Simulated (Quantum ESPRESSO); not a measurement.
InTe:

```
Te In
1.0
     0.00000    3.08000    3.08000
     3.08000    0.00000    3.08000
     3.08000    3.08000    0.00000
Te In
1 1
Direct
  0.50000 0.50000 0.50000
  0.00000 0.00000 0.00000
```

* Program: Quantum ESPRESSO 7.5
* Task: single point
* Functional: PBE
* Potentials or basis: SSSP 1.3 efficiency PBE
* Cutoff: 748 eV
* Density cutoff: 5987 eV
* k mesh: 8 × 8 × 8
* Occupations: fermi-dirac, width 0.05 eV
* Spin: no spin polarisation

On this cell: pressure 2.9 GPa; largest force zero by symmetry; band gap on the k mesh none (metal or under the smearing width).

The same run follows on a disturbed copy (atoms moved at random, drawn with an rms of 0.05 Å):

```
Te In
1.0
     0.00000    3.08000    3.08000
     3.08000    0.00000    3.08000
     3.08000    3.08000    0.00000
Te In
1 1
Direct
  0.50239 0.50564 0.49263
  0.00029 0.98794 0.00505
```

What changes?

The energy (extrapolated to zero smearing) moves by +2.5 meV/atom; pressure 2.9 GPa; largest force 0.142 eV/Å; band gap on the k mesh none (metal or under the smearing width).

Forces in eV/Å, atoms in the order of the input:
```
Te  -0.032  0.063 -0.123
In   0.032 -0.063  0.123
```

Stress tensor (GPa, compression positive):
```
 2.84  0.00  0.00
 0.00  2.90 -0.01
 0.00 -0.01  3.09
```

Time and hardware: of two timed runs behind this (PBE single point; inputs of 2 atoms), the shorter took 42 s of wall time and the longer 3.3 min, on one thread of Intel Xeon Platinum 8375C (Ice Lake). Launch command of the longer: `OMP_NUM_THREADS=1 pw.x -in pw.in > pw.out`. The hosts were shared with other jobs, which can slow a run.
